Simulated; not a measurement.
# CsGaO2: where the heat goes in a short trajectory

All numbers below come from an electronic-structure code, DFT PBE, scalar-relativistic, plane waves, PAW. The runs took a 420 eV cutoff, a shifted (0.5, 0.5, 0.0 steps) 2×2×1 mesh and Fermi–Dirac smearing (0.16 eV). The mesh is coarse. No spin polarisation.

16 atoms start on the lattice sites below (V = 326.5 Å³, 1.06 times the source cell's; static pressure -3.74 GPa, largest force component 0.00 eV/Å) with velocities drawn for 1800 K; Langevin thermostat aiming at the same temperature, at which the real crystal may have melted, fixed cell, 47 steps of 2 fs.

```xyz
16
Lattice="-4.3377 0.0000 4.3377 -4.3377 0.0000 -4.3377 0.0000 -8.6755 0.0000" Properties=species:S:1:pos:R:3 pbc="T T T"
Cs   -4.3377    0.0000    0.0000
Cs    0.0000   -4.3377    0.0000
Cs   -2.1689   -6.5066    2.1689
Cs   -2.1689   -2.1689   -2.1689
Ga   -4.3377   -4.3377    0.0000
Ga    0.0000    0.0000    0.0000
Ga   -2.1689   -2.1689    2.1689
Ga   -2.1689   -6.5066   -2.1689
O    -3.2533   -1.0844    3.2533
O    -3.2533   -5.4222   -1.0844
O    -3.2533   -3.2533    1.0844
O    -3.2533   -7.5911   -3.2533
O    -5.4222   -3.2533   -1.0844
O    -1.0844   -7.5911   -1.0844
O    -1.0844   -1.0844    1.0844
O    -5.4222   -5.4222    1.0844
```

```csv
t (fs),T (K),kinetic energy (meV/atom),potential energy over the first frame (meV/atom),P with the kinetic part (GPa)
0.0,1688,218.1,0.0,-2.60
6.0,1342,173.4,31.7,-1.97
12.0,1190,153.8,63.9,-1.49
18.0,1192,154.1,66.5,-1.82
24.0,1268,163.9,58.7,-2.42
30.0,926,119.7,82.8,-2.40
36.0,875,113.1,99.7,-2.21
42.0,1211,156.6,91.5,-2.43
48.0,1109,143.4,83.2,-2.72
54.0,1278,165.2,87.6,-2.68
60.0,1382,178.7,111.2,-2.14
66.0,1231,159.2,127.0,-2.07
72.0,1531,197.8,117.1,-2.43
78.0,1427,184.5,137.5,-2.26
84.0,1478,191.0,156.2,-2.21
90.0,1758,227.2,146.6,-2.76
```

T counts 3N degrees of freedom. Means over every step of the second half, not only the rows shown: T = 1411 K, kinetic energy 182.4 meV/atom, potential energy 123.7 meV/atom, P = -2.43 GPa.

Question: Does the potential energy follow equipartition for harmonic vibrations?

Answer: In a harmonic crystal each vibration holds as much potential as kinetic energy on average; T is counted on all 3N degrees of freedom here, and the thermostat also drives the centre of mass, which has no potential energy, so the share is (N − 1)/N of the kinetic energy, 171.0 meV/atom. The run has 123.7, a ratio of 0.72. The deficit can mean that slow modes haven't yet taken up their share, that the thermostat is still feeding kinetic energy, or that the atoms found a lower arrangement than the start. So short a run gives a rough mean. T is still well under the temperature that the thermostat aims for.

Question: Split the rise of pressure into the kinetic part and the rest. Can a thermal Grüneisen parameter be estimated?

Answer: The program counts the kinetic part as N k_B T/V = 0.95 GPa. The pressure lies 1.31 GPa over the static one in all, so the forces add 0.36 GPa. For a harmonic mode with ω ∝ V^(−γ) and an amplitude that scales with the cell, the forces add (2γ − 2/3)U/V, which needs no equipartition; when U equals the kinetic energy K, this and the kinetic part 2K/(3V) sum to the Mie–Grüneisen γE_th/V. With U = N × 123.7 meV, γ = 1/3 + V ΔP_forces/(2U) = 0.52, for harmonic vibrations a mean over the modes weighted by their potential energy, for uniform scaling of the cell (in a layered or otherwise anisotropic crystal this differs from γ under hydrostatic pressure). Most solids fall between 1 and 3, and tetrahedral, framework and layered ones often lower; anharmonic motion and pressure swings in a cell of 16 atoms make this value uncertain by tenths or more.

Wall-clock times with 16 atoms in the input: PBE single point, 4 s; PBE dynamics run, 2.9 min. They ran on 4 threads (processor not recorded). Launch command: `dft run input.yaml --threads 4 --pin off --max-ram 5120MiB --backend cpu --events-out ev --progress --plain --runs-dir out`. Each time covers all that its run computed. The program was a development build.
